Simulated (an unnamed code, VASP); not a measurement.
**One calculation of NaHF2, two programs**

```
Na H F
1.0
     1.69772    0.98018    4.56924
    -1.69772    0.98018    4.56924
     0.00000   -1.96035    4.56924
Na H F
1 1 2
Direct
  0.00000 0.00000 0.00000
  0.50000 0.50000 0.50000
  0.41724 0.41724 0.41724
  0.58276 0.58276 0.58276
```

Alike in both runs: task single point; functional LDA; k mesh 8 × 8 × 8; no spin polarisation.

|  | VASP | unnamed code |
| --- | --- | --- |
| version | VASP 6.6.1 | unnamed code |
| potentials or method | VASP PAW LDA potentials, release 64 (Na_pv, H, F) | plane waves, PAW |
| plane-wave cutoff (eV) | 520 | 420 |
| occupations | gaussian, width 0.01 eV | fixed |
| valence electrons in the cell | 22 | 24 |

```tsv
	VASP	unnamed code	unnamed code less VASP
gap on the k mesh at the Fermi level (eV)	6.74	6.77	+0.030
pressure (GPa)	-1.2	-1.3	-0.02
largest component of the traceless stress (GPa)	1.11	0.46	-0.649
rms of the force components (eV/Å)	0.126	0.085	-0.0405
```

Atom by atom the forces differ by 0.041 eV/Å (rms over components). The two sets of potentials don't hold the same shells in valence.

A k mesh can miss the band edges. A hybrid or GW would open this gap; LDA tends to underestimate it.

Run times:

- unnamed code: 3.4 s of wall time on 2 threads (processor not recorded), started by `dft run input.yaml --threads 2 --pin off --max-ram 2211MiB --backend cpu --events-out ev --progress --plain --runs-dir out`.

Each run was timed once on a shared host, so it is rough. A run may also have computed things that aren't shown. The unnamed code was a development build. These times show the scale of the cost.
